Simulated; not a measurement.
A relaxation computed with an electronic-structure code, from input to last step.

```yaml
crystal:
  lattice:
    - [2.1839214192, -5.8129791303, 0.0]
    - [2.1839214192, 5.8129791303, 0.0]
    - [0.0, 0.0, 4.6344625515]
  atoms:
    - { symbol: Sr, position: [0.8617394363, 0.1382605637, 0.75] }
    - { symbol: Sr, position: [0.1382605637, 0.8617394363, 0.25] }
    - { symbol: Pd, position: [0.5698808308, 0.4301191692, 0.75] }
    - { symbol: Pd, position: [0.4301191692, 0.5698808308, 0.25] }
basis:
  ecutwfc: 420
kpoints:
  mp_grid: { grid: [10, 10, 10] }
hamiltonian:
  xc: pbe
scf:
  occupations: { method: gaussian, width: 0.1 }
output:
  forces: true
  stress: true
  eigenvalues: true
relax:
  adjacent_minimum: "off"
  f_tol: 0.01
  max_steps: 30
  cell: { stress_tol: 0.1, fix: [volume] }
```

```bash
dft run input.yaml --threads 1 --pin off --max-ram 2560MiB --backend cpu --events-out ev --progress --plain --runs-dir out
```

All numbers below come from DFT PBE, scalar-relativistic, plane waves, PAW.

The volume is held at 1.06 times that of the relaxed cell.

Of 4 frames 3 are shown, positions in Å and forces in eV/Å; the SCF threshold varies from step to step. Steps run on the plane waves of an earlier cell, with a Pulay correction in the pressure. The basis is chosen afresh for the last frame, the zero of the energies, and at times for earlier ones too; energy and pressure step there, also at an unchanged geometry.

```xyz
4
Lattice="2.1839 -5.8130 0.0000 2.1839 5.8130 0.0000 0.0000 0.0000 4.6345" Properties=species:S:1:pos:R:3:forces:R:3 pbc="T T T" step=1 free_energy_over_end_meV_per_atom=0.46 pressure_GPa=-2.14
Sr    2.1839   -4.2056    3.4758    0.0000   -0.0568    0.0000
Sr    2.1839    4.2056    1.1586    0.0000    0.0568    0.0000
Pd    2.1839   -0.8124    3.4758    0.0000    0.0626    0.0000
Pd    2.1839    0.8124    1.1586    0.0000   -0.0626    0.0000
4
Lattice="2.1866 -5.8119 0.0000 2.1866 5.8119 0.0000 0.0000 0.0000 4.6297" Properties=species:S:1:pos:R:3:forces:R:3 pbc="T T T" step=2 free_energy_over_end_meV_per_atom=0.12 pressure_GPa=-2.02
Sr    2.1866   -4.2176    3.4722    0.0000    0.0101    0.0000
Sr    2.1866    4.2176    1.1574    0.0000   -0.0101    0.0000
Pd    2.1866   -0.8049    3.4722    0.0000    0.0355    0.0000
Pd    2.1866    0.8049    1.1574    0.0000   -0.0355    0.0000
4
Lattice="2.1856 -5.8166 0.0000 2.1856 5.8166 0.0000 0.0000 0.0000 4.6280" Properties=species:S:1:pos:R:3:forces:R:3 pbc="T T T" step=4 free_energy_over_end_meV_per_atom=0.00 pressure_GPa=-1.96
Sr    2.1856   -4.2184    3.4710    0.0000   -0.0005    0.0000
Sr    2.1856    4.2184    1.1570    0.0000    0.0005    0.0000
Pd    2.1856   -0.7938    3.4710    0.0000   -0.0009    0.0000
Pd    2.1856    0.7938    1.1570    0.0000    0.0009    0.0000
```

The run took 2 min on 1 thread of AMD EPYC 7R13 Processor (Zen 3) (shared host), peak memory 0.81 GiB.